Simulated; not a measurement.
## TlF: how the energy converges with the cutoff

TlF, P1, a = 4.097 Å, b = 4.012 Å, c = 3.725 Å, α, β, γ = 64.3°, 60.8°, 56.2°. The program: PBEsol, PAW, cutoff varied, Γ-centred 8×8×8 mesh on 2 atoms, Gaussian smearing 0.02 eV; no spin polarisation. Single points at one geometry with displaced atoms, the cutoff alone changed; ΔE is the energy at zero smearing over the run at 600 eV. The runs up to 350 eV lie under the cutoff recommended for these PAW datasets.

| cutoff (eV) | ΔE (meV/atom) |
| --- | --- |
| 200 | 7662.66 |
| 250 | 1770.91 |
| 300 | 353.98 |
| 350 | 61.90 |
| 420 | ? |

**Question.** Assume ΔE falls exponentially with the cutoff, fit y = ln ΔE against x, the cutoff in eV, to the other rows, and predict the missing value.

**Answer.** y = 8.944, 7.479, 5.869, 4.126. Means x = 275.0, y = 6.6045; Σ(Δx)² = 12500, ΣΔxΔy = -401.6; the slope is their ratio. y = 15.44 − 0.03213 x, a factor of ten per 72 eV. At 420 eV this gives ΔE = 7.00 meV/atom. The run gave 3.45, a ratio of 2.03. Between neighbouring rows the decay runs from a factor of ten per 56 eV to one per 79 eV, so one exponential is only a rough guide.

Timing: 6 of the runs behind this (PBEsol single point; inputs of 2 atoms) took 1.4 to 4.8 s of wall time each (median 2 s), on 2 threads (processor not recorded). The program was a development build.
